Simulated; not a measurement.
Te$_{2}$W: the relaxed cell by functional

The starting cell is an entry of the Crystallography Open Database (1966):

```
CELL_PARAMETERS angstrom
3.49600 0.00000 0.00000
0.00000 6.28200 0.00000
0.00000 0.00000 14.07000
ATOMIC_POSITIONS crystal
Te 0.50000 0.70590 0.90350
Te 0.00000 0.29410 0.40350
Te 0.00000 0.64410 0.65510
Te 0.50000 0.35590 0.15510
Te 0.50000 0.14830 0.61070
Te 0.00000 0.85170 0.11070
Te 0.00000 0.19980 0.86000
Te 0.50000 0.80020 0.36000
W 0.00000 0.45860 0.01490
W 0.50000 0.54140 0.51490
W 0.50000 0.09950 0.00000
W 0.00000 0.90050 0.50000
```

Atoms and cell were relaxed at zero pressure with plane-wave PAW DFT (one set of PAW datasets, made under PBE, for all functionals; 420 eV; 9×5×3 Γ-centred mesh, fermi-dirac occupations of width 0.100 eV; no spin polarisation, no spin-orbit coupling, no dispersion correction), keeping the symmetry (Pmn2_1, No. 31).

What cells and energies do LDA, PBEsol, PBE give?

The relaxed conventional cells:

```
functional  a (Å)  b (Å)   c (Å)  volume (Å³/atom)  formation energy (eV/atom)
       LDA  3.449  6.224  13.752             24.60                      -0.110
    PBEsol  3.455  6.257  14.187             25.56                      -0.105
       PBE  3.500  6.329  15.848             29.25                      -0.094
 the entry  3.496  6.282  14.070             25.75                           –
```

LDA gives the smallest volume and PBE the largest, 18.9 % more, the usual order, since LDA overbinds and PBE's gradient terms loosen the lattice. Against the entry's volume: LDA -4.5 %, PBEsol -0.8 %, PBE +13.6 %; PBEsol comes nearest. The axis c stretches most from LDA to PBE (15.2 %), the mark of a weakly bound direction, where the missing dispersion matters. The formation energies span 0.02 eV an atom, lowest under LDA.

Caveats: each relaxation keeps the start's symmetry, so a distorted cell may lie lower; computed cells are at 0 K with fixed nuclei, while the entry holds thermal expansion, often some tenths of a per cent in volume and more in soft crystals; no spin-orbit coupling, which moves formation energies of heavy elements; without dispersion the spacing of weakly bound layers is ill defined; formation energies are at zero smearing against the elements' usual phases under the same functional, gases as free molecules, uncorrected.

Run times: 4 timed runs behind this (inputs of 12 atoms) needed 3.2 to 12 min of wall time each, on 4 threads of Arm Neoverse V1. Launch command: `dft run input.yaml --threads 4 --pin off --max-ram 10240MiB --backend cpu --events-out ev --progress --plain --runs-dir out`. The hosts were shared, and the program was a development build.
